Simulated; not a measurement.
A run of the program is set up as follows.

input.yaml

```yaml
crystal:
  lattice:
    - [4.6332671542, 0.0, 0.0]
    - [-2.3166335771, 4.012527058, 0.0]
    - [0.0, 0.0, 7.60243218]
  atoms:
    - { symbol: Te, position: [0.6666666667, 0.3333333333, 0.87463544] }
    - { symbol: Te, position: [0.3333333333, 0.6666666667, 0.37463544] }
    - { symbol: Cd, position: [0.6666666667, 0.3333333333, 0.50036456] }
    - { symbol: Cd, position: [0.3333333333, 0.6666666667, 0.00036456] }
hamiltonian:
  xc: pbe0
  pseudopotentials: { kind: paw }
kpoints:
  mp_grid: { grid: [4, 4, 2] }
  band_path:
    path:
      - [[0.0, 0.0, 0.0], [0.5, 0.0, 0.0], [0.3333333333, 0.3333333333, 0.0], [0.0, 0.0, 0.0], [0.0, 0.0, 0.5], [0.5, 0.0, 0.5], [0.3333333333, 0.3333333333, 0.5], [0.0, 0.0, 0.5]]
      - [[0.5, 0.0, 0.5], [0.5, 0.0, 0.0]]
      - [[0.3333333333, 0.3333333333, 0.0], [0.3333333333, 0.3333333333, 0.5]]
    npoints: 4
scf:
  occupations: { method: fermi_dirac, width: 0.05 }
  n_extra_bands: 10
output:
  forces: true
  stress: true
  eigenvalues: true
  fatbands: false
```

Potentials or basis: built-in PAW.

The run is started by

```sh
$ dft run input.yaml --threads 2 --pin off --max-ram 5632MiB --backend cpu --events-out ev --progress --plain --runs-dir out
```

(1) Predict the largest force.

(2) What does it give for the pressure?

## Answers

(1) 0.012 eV/Å.

(2) 0.0 GPa.

Caveat: spin-orbit coupling is left out, which moves the levels of the heavy elements; the PAW data sets come from PBE, with cores solved anew for the run's functional, which leaves a small shift of forces and pressure; the thresholds are loose for stress.

Run time: the PBE0 band structure behind this (4 atoms in its input) took 7.9 min of wall time on 2 threads of Intel Xeon at 2.7 GHz, with a peak memory of 1.5 GiB. The host was shared with other jobs. The program was a development build.
